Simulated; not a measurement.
AlN: the effect of functional

AlN:

```
Al N
1.0
     0.00000    1.99299    1.99299
     1.99299    0.00000    1.99299
     1.99299    1.99299    0.00000
Al N
1 1
Direct
  0.50000 0.50000 0.50000
  0.00000 0.00000 0.00000
```

Measurements of this composition are mostly on another form, of space group No. 186.

The cell isn't the ideal one: volume scaled by 0.94.

Alike in all runs:

| Property | Result |
| --- | --- |
| Program | unnamed code |
| Task | single point |
| Potentials or basis | all-electron LAPW, scalar-relativistic |
| Cutoff | 337 eV (chosen from the basis error) |
| Basis error allowed | 0.001 eV/atom |
| k mesh | 11 × 11 × 11 |
| Occupations | fermi-dirac, width 0.05 eV |
| Spin | no spin polarisation |

| functional | gap on the mesh (eV) | pressure (GPa) |
| --- | --- | --- |
| LDA | 5.00 | 5.4 |
| PBEsol | ? | ? |
| r2SCAN | 6.03 | 11.7 |

Q: What does the run with functional PBEsol give?

A: gap on the mesh 5.09 eV; pressure 12.7 GPa.

Caveats: an odd mesh through Γ misses points on the zone boundary, where band edges often lie.

Wall times with 2 atoms in the input: LDA single point, 2.9 s; PBEsol single point, 3.1 s; r2SCAN single point, 3.6 s. They ran on one thread of Intel Xeon 6975P-C (Granite Rapids). This isn't a like-for-like benchmark. The hosts were shared with other jobs. The program was a development build.
